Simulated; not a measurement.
# InTe (P1): convergence with wavefunction cutoff

Aim: find how far wavefunction cutoff must go before the results for InTe settle, at PBE. This setting moves, with any that are tied to it; all else stays.

Everything below comes from runs of the program. Logs are shortened: lines on timing, memory, paths and dates and some standing lists are left out, and cuts for length are marked.

### Step 1. The cell of the first run

The typed cell holds 2 atoms: a = 4.356 Å, b = 4.356 Å, c = 4.356 Å, α = 60.00°, β = 60.00°, γ = 60.00°.

The cell isn't the ideal one: atoms moved at random, drawn with an rms of 0.05 Å.

### Step 2. With wavefunction cutoff 400 eV

The input, input.yaml:

```yaml
crystal:
  lattice:
    - [0.0, 3.08, 3.08]
    - [3.08, 0.0, 3.08]
    - [3.08, 3.08, 0.0]
  atoms:
    - { symbol: Te, position: [0.502391, 0.505638, 0.49263] }
    - { symbol: In, position: [0.000294, -0.012064, 0.005046] }
hamiltonian:
  xc: pbe
  pseudopotentials: { kind: nc }
kpoints:
  mp_grid: { grid: [6, 6, 6] }
scf:
  occupations: { method: cold, width: 0.1 }
output:
  forces: true
  stress: true
  eigenvalues: true
basis:
  ecutwfc: "400 eV"
```

Potentials or basis: NC.

Command:

```
dft run input.yaml --threads 2 --pin off --max-ram 5632MiB --backend cpu --events-out ev --progress --plain --runs-dir out
```

Run time: 15 s. Hardware: 2 threads of Arm Neoverse N1, shared host; peak memory 0.32 GiB.

Results:

| Property | Result |
| --- | --- |
| Free energy | -4585.8859 eV |
| Pressure | 2.0 GPa |
| Largest force | 0.241 eV/Å |
| Band gap on the k mesh | none (metal or under the smearing width) |

### Step 3. With wavefunction cutoff 500 eV

input.yaml, as its differences from that of step 2:

```diff
@@ -20,2 +20,2 @@
 basis:
-  ecutwfc: "400 eV"
+  ecutwfc: "500 eV"
```

Potentials or basis: NC.

Command:

```
dft run input.yaml --threads 2 --pin off --max-ram 5632MiB --backend cpu --events-out ev --progress --plain --runs-dir out
```

It took 23 s on 2 threads of Arm Neoverse N1, shared host; peak memory 0.35 GiB.

What came out:

* Free energy: -4702.4873 eV
* Pressure: 2.5 GPa
* Largest force: 0.038 eV/Å
* Band gap on the k mesh: none (metal or under the smearing width)

### Step 4. With wavefunction cutoff 600 eV

input.yaml, as its differences from that of step 3:

```diff
@@ -20,2 +20,2 @@
 basis:
-  ecutwfc: "500 eV"
+  ecutwfc: "600 eV"
```

Command:

```
dft run input.yaml --threads 2 --pin off --max-ram 5632MiB --backend cpu --events-out ev --progress --plain --runs-dir out
```

Run time: 28 s. Hardware: 2 threads of Arm Neoverse N1, shared host; peak memory 0.39 GiB.

Results:

```
Free energy            : -4751.8359 eV
Pressure               : 2.1 GPa
Largest force          : 0.172 eV/Å
Band gap on the k mesh : none (metal or under the smearing width)
```

### Step 5. With wavefunction cutoff 700 eV

input.yaml, as its differences from that of step 4:

```diff
@@ -20,2 +20,2 @@
 basis:
-  ecutwfc: "600 eV"
+  ecutwfc: "700 eV"
```

Command:

```
dft run input.yaml --threads 2 --pin off --max-ram 5632MiB --backend cpu --events-out ev --progress --plain --runs-dir out
```

It took 30 s on 2 threads of Arm Neoverse N1, shared host; peak memory 0.38 GiB.

What came out:

- Free energy: -4767.5218 eV
- Pressure: 2.8 GPa
- Largest force: 0.138 eV/Å
- Band gap on the k mesh: none (metal or under the smearing width)

### Step 6. With wavefunction cutoff 850 eV

input.yaml, as its differences from that of step 5:

```diff
@@ -20,2 +20,2 @@
 basis:
-  ecutwfc: "700 eV"
+  ecutwfc: "850 eV"
```

Potentials or basis: NC.

Command:

```
dft run input.yaml --threads 2 --pin off --max-ram 5632MiB --backend cpu --events-out ev --progress --plain --runs-dir out
```

It took 36 s on 2 threads of Arm Neoverse N1, shared host; peak memory 0.46 GiB.

The run converged. Its results:

- Free energy: -4771.4639 eV
- Pressure: 3.0 GPa
- Largest force: 0.145 eV/Å
- Band gap on the k mesh: none (metal or under the smearing width)

### Step 7. With wavefunction cutoff 1000 eV

input.yaml, as its differences from that of step 6:

```diff
@@ -20,2 +20,2 @@
 basis:
-  ecutwfc: "850 eV"
+  ecutwfc: "1000 eV"
```

Command:

```
dft run input.yaml --threads 2 --pin off --max-ram 5632MiB --backend cpu --events-out ev --progress --plain --runs-dir out
```

It took 42 s on 2 threads of Arm Neoverse N1, shared host; peak memory 0.52 GiB.

It converged, with:

* Free energy: -4771.6411 eV
* Pressure: 3.0 GPa
* Largest force: 0.145 eV/Å
* Band gap on the k mesh: none (metal or under the smearing width)

### Step 8. With wavefunction cutoff 1200 eV

input.yaml, as its differences from that of step 7:

```diff
@@ -20,2 +20,2 @@
 basis:
-  ecutwfc: "1000 eV"
+  ecutwfc: "1200 eV"
```

Command:

```
dft run input.yaml --threads 2 --pin off --max-ram 5632MiB --backend cpu --events-out ev --progress --plain --runs-dir out
```

It took 63 s on 2 threads of Arm Neoverse N1, shared host; peak memory 0.62 GiB.

Results (log left out):

- Free energy: -4771.6425 eV
- Pressure: 3.0 GPa
- Largest force: 0.145 eV/Å
- Band gap on the k mesh: none (metal or under the smearing width)

### Step 9. With wavefunction cutoff 1400 eV

input.yaml, as its differences from that of step 8:

```diff
@@ -20,2 +20,2 @@
 basis:
-  ecutwfc: "1200 eV"
+  ecutwfc: "1400 eV"
```

Potentials or basis: NC.

Command:

```
dft run input.yaml --threads 2 --pin off --max-ram 5632MiB --backend cpu --events-out ev --progress --plain --runs-dir out
```

It took 76 s on 2 threads of Arm Neoverse N1, shared host; peak memory 0.73 GiB.

The run converged. Its results:

- Free energy: -4771.6428 eV
- Pressure: 3.0 GPa
- Largest force: 0.145 eV/Å
- Band gap on the k mesh: none (metal or under the smearing width)

### Step 10. With wavefunction cutoff 1700 eV

input.yaml, as its differences from that of step 9:

```diff
@@ -20,2 +20,2 @@
 basis:
-  ecutwfc: "1400 eV"
+  ecutwfc: "1700 eV"
```

Potentials or basis: NC.

Command:

```
dft run input.yaml --threads 2 --pin off --max-ram 5632MiB --backend cpu --events-out ev --progress --plain --runs-dir out
```

Output:

```text
Warning: RAYON_NUM_THREADS=2 ignored (pool sized by the plan → 2); use --threads N
Engine: dft, aarch64-unknown-linux-gnu
Pseudopotentials: kind: nc
Pseudopotential: Te, nc, valence charge 16, recommended cutoff 1120 eV (normal), Te.nc.paw
Pseudopotential: In, nc, valence charge 13, recommended cutoff 952.398519 eV (normal), In.nc.paw
Functional definition: PBE
  parameter kappa = 0.804
  parameter beta = 0.06672455060314922
  exchange = pbe_x(kappa = kappa, mu = beta*pi^2/3)
  correlation = pbe_c(beta = beta)
Crystal: 2 atoms, lattice volume = 58.436 Å³
Basis set: ecut = 1700 eV, 9377 PW (Γ), exchange–correlation on 120×120×120 points (8 copies of the dense FFT grid, shifted against one another)
Bands: 19, of which v1, the nominal top of the filled ones, is band 15 counted from 1 (14 counted from 0)
Symmetry: 1 space group operations
Space group: P1 (ITA 1), of the structure as read, at distance tolerance 3.9e-5 Å
k-points: 112 of 216 (time reversal used)
Non-local potential: Te, projectors of the file, l = 0: 3, l = 1: 3, l = 2: 2, l = 3: 2
Non-local potential: In, projectors of the file, l = 0: 2, l = 1: 2, l = 2: 2, l = 3: 1
Initial density: superposition of atomic densities (chi_scale 0.1, normalization cell, long waves kept (reshape's long-wave potential 0.00 eV rms))
Initial wavefunctions: pseudopotential atomic-orbital guess
Functional: x = pbe(κ = 0.804, μ = 0.2195149727645171), c = pbe(β = 0.06672455060314922)
SCF iter   1: F=—  HF=-4771.661261 eV  |F-HF|=—  |Δ(HF+E_count)|=         —  Δρ=1.62e-2  dr2=1.25e-1  ethr=3.10e-3  ⟨swp⟩=8.7  Hψ=13977  notcnv=0
preconditioner: auto → Kerker (q_TF=auto, 2.428 Å⁻¹)  [metal: Δε(μ)=0.198 eV  Ē_g=14.439 eV  σ=0.100 eV  W_gap=0.45  n_scr=14 (ndim 8)  ℏωp=21.2 eV  f_vac=0.000  D(μ)=4.28/eV (n_scr^D=58)]
SCF iter   2: F=—  HF=-4771.642759 eV  |F-HF|=—  |Δ(HF+E_count)|=   1.85e-2  S|Δr|=    0.00e0  Δρ=9.39e-3  dr2=4.22e-2  ethr=4.30e-4  ⟨swp⟩=3.4  Hψ=4384  notcnv=0  defer=23
SCF iter   3: F=—  HF=-4771.642065 eV  |F-HF|=—  |Δ(HF+E_count)|=   6.94e-4  S|Δr|=    0.00e0  Δρ=1.97e-3  dr2=2.39e-3  ethr=1.45e-4  ⟨swp⟩=2.6  Hψ=4213  notcnv=0  defer=23
SCF iter   4: F=—  HF=-4771.642836 eV  |F-HF|=—  |Δ(HF+E_count)|=   7.71e-4  S|Δr|=    0.00e0  Δρ=7.46e-4  dr2=2.76e-4  ethr=8.25e-6  ⟨swp⟩=4.0  Hψ=4652  notcnv=0  defer=23
SCF iter   5: F=—  HF=-4771.642947 eV  |F-HF|=—  |Δ(HF+E_count)|=   1.10e-4  S|Δr|=    0.00e0  Δρ=2.86e-4  dr2=4.66e-5  ethr=9.51e-7  ⟨swp⟩=2.4  Hψ=4149  notcnv=0  defer=23
SCF iter   6: F=—  HF=-4771.643182 eV  |F-HF|=—  |Δ(HF+E_count)|=   2.35e-4  S|Δr|=    0.00e0  Δρ=7.01e-5  dr2=3.05e-6  ethr=1.61e-7  ⟨swp⟩=4.1  Hψ=5051  notcnv=0  defer=24
SCF iter   7: F=—  HF=-4771.643183 eV  |F-HF|=—  |Δ(HF+E_count)|=   1.14e-6  S|Δr|=    0.00e0  Δρ=1.71e-5  dr2=1.49e-7  ethr=1.05e-8  ⟨swp⟩=3.8  Hψ=4268  notcnv=0  defer=24
SCF iter   8: F=-4771.643183 eV  HF=-4771.643183 eV  |F-HF|=3.88e-9  |Δ(HF+E_count)|=   4.01e-8  S|Δr|=    0.00e0  Δρ=3.80e-6  dr2=5.78e-9  ethr=3.45e-10  ⟨swp⟩=18.2  Hψ=20778  notcnv=0
SCF 1 converged in 8 iterations: F = -4771.643183 eV  dr2 = 5.78e-9
SCF converged after 8 iterations
Stability not checked: this state was not tested for a lower state beside it, because cold or Methfessel-Paxton smearing, or corrected tetrahedra, fill the levels in a way that the test cannot read (fill_not_monotonic; see scf.lower_state_search)
Free energy (F): -4771.643183 eV
Harris-Foulkes:  -4771.643183 eV  (|F-HF|=3.88e-9)
Internal energy: -4771.639333 eV  (E = F + TS)
E sigma→0 (E₀):  -4771.641900 eV
Entropy (-TS):   -0.003851 eV (-1.925 meV/atom)
Fermi energy:    9.937305 eV
Step filling:    the computed levels leave a gap of 0.0010 eV = 0.0 smearing widths at the electron count; against every level under it full and every level over it empty, smearing changes F+E_penalty+E_count by -2.423 meV and its σ→0 estimate by -1.140 meV
--- Per-component energies (eV) ---
  E_band       = -271.748301
  E_kinetic    = 2886.400901
  E_local      = -3351.455181  (includes V_loc(G=0)·N_el)
  E_nonlocal   = -1354.361425
  E_hartree    = 1146.408752
  E_xc         = -1291.827526
  E_vxc        = -745.149595  (∫ρ·V_xc dr)
  E_ewald      = -2806.804854
  E_smearing   = -0.003851  (= −TS)
  E_closure    = 0.000000  (closes the sum)
  Σ components = -4771.643183   (vs F -4771.643183, Δ=0.00e0)
--- Forces (eV/Å), atoms counted from 1 ---
  atom   1  Te    -0.03270063     0.06419980    -0.12571909
  atom   2  In     0.03269778    -0.06419531     0.12570886
  max |Σ_I F_I| component: 1.02e-5 eV/Å
--- Stress (GPa, compression-positive) ---
        2.902633      -0.001676       0.002873
       -0.001676       2.952784      -0.005426
        0.002873      -0.005426       3.135032
  P = ⅓ Tr σ = 2.9968 GPa (29.968 kbar)
--- Band table (eV; the first three rows and the last of 112) ---
  k-point 0: bands = ["-26.9534", "-26.9528", "-26.9512", "-26.9512", "-26.9508", "-4.6453", "-4.6438", "-4.6253", "-4.6252", "-4.6248", "-2.5455", "7.8764", "8.4485", "8.4556", "8.4617", "15.2813", "15.3137", "15.4147", "15.6594"]
  k-point 1: bands = ["-26.9534", "-26.9527", "-26.9511", "-26.9510", "-26.9506", "-4.6530", "-4.6516", "-4.6252", "-4.6190", "-4.6188", "-2.3192", "5.9043", "8.4838", "8.4939", "10.0917", "13.9478", "14.0779", "14.1009", "15.7949"]
  k-point 2: bands = ["-26.9533", "-26.9527", "-26.9508", "-26.9504", "-26.9501", "-4.6704", "-4.6689", "-4.6262", "-4.6048", "-4.6046", "-1.7535", "3.9654", "8.6004", "8.6110", "11.0132", "12.6341", "12.6463", "12.7209", "16.9042"]
  k-point 111: bands = ["-26.9533", "-26.9526", "-26.9507", "-26.9502", "-26.9498", "-4.6798", "-4.6773", "-4.6270", "-4.5975", "-4.5973", "-1.3684", "3.0931", "8.6914", "8.6997", "11.2306", "12.0595", "12.0698", "12.2298", "18.7814"]
```

Wall time 90 s (2 threads of Arm Neoverse N1, shared host); peak memory 0.91 GiB.

What came out:

```yaml
Free_energy: -4771.6432 eV
Pressure: 3.0 GPa
Largest_force: 0.145 eV/Å
Band_gap_on_the_k_mesh: none (metal or under the smearing width)
```

### Step 11. Result

```
wavefunction cutoff  energy less the tightest run, at zero smearing (meV/atom)  pressure (GPa)  largest force (eV/Å)  SCF cycles  CPU time (s)  peak memory (GiB)
             400 eV                                                   92878.61            2.02                 0.241           8            30               0.32
             500 eV                                                   34578.03            2.49                 0.038           8            45               0.35
             600 eV                                                    9903.61            2.12                 0.172           8            55               0.39
             700 eV                                                    2060.65            2.79                 0.138           8            60               0.38
             850 eV                                                      89.66            2.96                 0.145           8            71               0.46
            1000 eV                                                       1.05            3.00                 0.145           8            84               0.52
            1200 eV                                                       0.35            3.00                 0.145           8           130               0.62
            1400 eV                                                       0.18            3.00                 0.145           8           150               0.73
            1700 eV                                                       0.00            3.00                 0.145           8           180               0.91
```

Against the tightest run, the energy stays within 1 meV/atom from 1200 eV on; the pressure stays within 0.1 GPa from 850 eV on; the largest force stays within 0.005 eV/Å from 850 eV on. The tightest run that finished is the yardstick and may itself not be fully converged.
